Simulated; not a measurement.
# A run on ZrIr that went wrong

Someone meant to compute ZrIr with PBE, plane waves and PAW and wrote this input.

```yaml
crystal:
  lattice:
    - [3.318, 0.0, 0.0]
    - [0.0, 3.318, 0.0]
    - [0.0, 0.0, 3.318]
  atoms:
    - { symbol: Zr, position: [0.5, 0.5, 0.5] }
    - { symbol: Ir, position: [0.0, 0.0, 0.0] }
basis:
  ecutwfc: 420
kpoints:
  mp_grid: { grid: [12, 12, 12] }
hamiltonian:
  xc: PW91x
scf:
  occupations: { method: gaussian, width: 0.1 }
output:
  forces: true
  stress: true
  eigenvalues: true
```

The program printed:

```text
Error: YAML parse error: error: line 14 column 7: hamiltonian.xc: unknown variant `PW91x`, expected one of `lda`, `lda-pw`, `pw92`, `pbe`, `pbesol`, `rpbe`, `revpbe`, `blyp`, `pbe0`, `revpbe0`, `b3lyp`, `b3lyp5`, `hse06`, `wpbeh`, `hiss`, `lc_wpbe`, `cam_b3lyp`, `hf`, `r2scan`, `r2scanh`, `r2scan0`, `r2scan50`
  --> <input>:14:7
   |
12 |   mp_grid: { grid: [12, 12, 12] }
13 | hamiltonian:
14 |   xc: PW91x
   |       ^ hamiltonian.xc: unknown variant `PW91x`, expected one of `lda`, `lda-pw`, `pw92`, `pbe`, `pbesol`, `rpbe`, `revpbe`, `blyp`, `pbe0`, `revpbe0`, `b3lyp`, `b3lyp5`, `hse06`, `wpbeh`, `hiss`, `lc_wpbe`, `cam_b3lyp`, `hf`, `r2scan`, `r2scanh`, `r2scan0`, `r2scan50`
15 | scf:
16 |   occupations: { method: gaussian, width: 0.1 }
   |
```

Problem. Name the fault and the cure.

Solution. The fault is a functional's name that the program doesn't know. The name isn't in the program's list. The cure is a listed name.

Fix:

```diff
 hamiltonian:
-  xc: PW91x
+  xc: pbe
```

The mended run converges, with no gap, a pressure of -2.26 GPa.